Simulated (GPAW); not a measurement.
Crystal: Ti2O.

```
Ti O
1.0
     2.91940    0.00000    0.00000
    -1.45970    2.52827    0.00000
     0.00000    0.00000    4.71300
Ti O
2 1
Direct
  0.33333 0.66667 0.72126
  0.66667 0.33333 0.27874
  0.00000 0.00000 0.00000
```

```yaml
Program: GPAW 26.7.0
Task: relaxation of cell and atoms
Functional: PBEsol
Potentials_or_basis: PAW data sets generated in the run's folder for this functional
Cutoff: 800 eV
Basis: pw
k_mesh: 8 × 8 × 4
Occupations: fermi-dirac, width 0.05 eV
Spin: no spin polarisation
```

At the start: pressure 5.4 GPa; volume 11.60 Å³/atom.

Question: How do energy, volume and symmetry change on relaxing?

Answer: Over 11 steps the energy falls by 35.3 meV/atom and the volume is 11.94 Å³/atom (+3.0 %); space group P-3m1 (No. 164, to 0.05 Å).

Step by step:
```tsv
step	energy change (eV)	largest force (eV/Å)	pressure (GPa)	volume (Å³)
1	0.0000	1.2878	5.35	34.79
2	-0.0473	0.8962	4.15	34.98
3	-0.0994	0.0579	1.64	35.50
4	-0.1013	0.0157	1.08	35.61
5	-0.1032	0.0539	0.24	35.77
6	-0.1047	0.0387	-0.43	35.89
7	-0.1054	0.0018	-0.69	35.94
8	-0.1056	0.0286	-0.59	35.91
9	-0.1057	0.0358	-0.32	35.87
10	-0.1058	0.0211	-0.06	35.82
11	-0.1058	0.0049	0.02	35.81
```

Final structure:
```
Ti O
1.0
     2.95807    0.00000    0.00000
    -1.47903    2.56176    0.00000
     0.00000    0.00000    4.72609
Ti O
2 1
Direct
  0.33333 0.66667 0.73639
  0.66667 0.33333 0.26361
  0.00000 0.00000 0.00000
```

Caveat: the real-space grid changes only in steps as the cell moves.

Timing: the PBEsol cell relaxation behind this (3 atoms in its input) took 4.6 min on one thread of Arm Neoverse V1. The host was shared with other jobs.
